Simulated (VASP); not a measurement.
GaP:

```
Ga P
1.0
     3.84172    0.00000    0.00000
    -1.92086    3.32703    0.00000
     0.00000    0.00000    6.33293
Ga P
2 2
Cartesian
  0.0000 2.2180 0.0003
  1.9209 1.1090 3.1668
  0.0000 2.2180 2.3682
  1.9209 1.1090 5.5346
```

Measurements of this composition are mostly on another form, of space group No. 216.

* Program: VASP 6.6.1
* Task: relaxation of cell and atoms
* Functional: BEEF-vdW
* Potentials or basis: VASP PAW PBE potentials, release 64 (Ga_d, P)
* Cutoff: 600 eV
* k mesh: 8 × 8 × 4
* Occupations: fermi-dirac, width 0.05 eV
* Spin: no spin polarisation

At the start: pressure 3.2 GPa; volume 20.24 Å³/atom.

Task: Where does the relaxation end?

Result: Over 7 steps the energy falls by 7.5 meV/atom and the volume is 21.03 Å³/atom (+3.9 %); space group P6_3mc (No. 186, to 0.05 Å).

The path:
| step | energy change (eV) | largest force (eV/Å) | pressure (GPa) | volume (Å³) |
| --- | --- | --- | --- | --- |
| 1 | 0.0000 | 0.0131 | 3.18 | 80.94 |
| 2 | -0.0228 | 0.0108 | -1.29 | 85.75 |
| 3 | -0.0300 | 0.0016 | 0.01 | 84.09 |
| 4 | -0.0300 | 0.0025 | -0.04 | 84.16 |
| 5 | -0.0300 | 0.0035 | 0.12 | 84.09 |
| 6 | -0.0300 | 0.0027 | -0.08 | 84.14 |
| 7 | -0.0300 | 0.0010 | 0.01 | 84.12 |

Final structure:
```cif
data_structure
_symmetry_space_group_name_H-M 'P 1'
_symmetry_Int_Tables_number 1
_cell_length_a 3.8904
_cell_length_b 3.8904
_cell_length_c 6.4175
_cell_angle_alpha 90.000
_cell_angle_beta 90.000
_cell_angle_gamma 120.000
_cell_volume 84.12
loop_
_atom_site_label
_atom_site_type_symbol
_atom_site_fract_x
_atom_site_fract_y
_atom_site_fract_z
_atom_site_occupancy
Ga1 Ga 0.33333 0.66667 0.00011 1
Ga2 Ga 0.66667 0.33333 0.50011 1
P1 P 0.33333 0.66667 0.37389 1
P2 P 0.66667 0.33333 0.87389 1
```

Caveat: the PAW data sets were made with another functional, which shifts forces and pressure a little.

Time and hardware: the BEEF-vdW cell relaxation behind this (4 atoms in its input) took 6.5 min of wall time on one MPI rank of AMD EPYC 9R45 (Zen 5). The command was `mpirun -np 1 vasp_std > vasp.out`. The host was shared with other jobs.
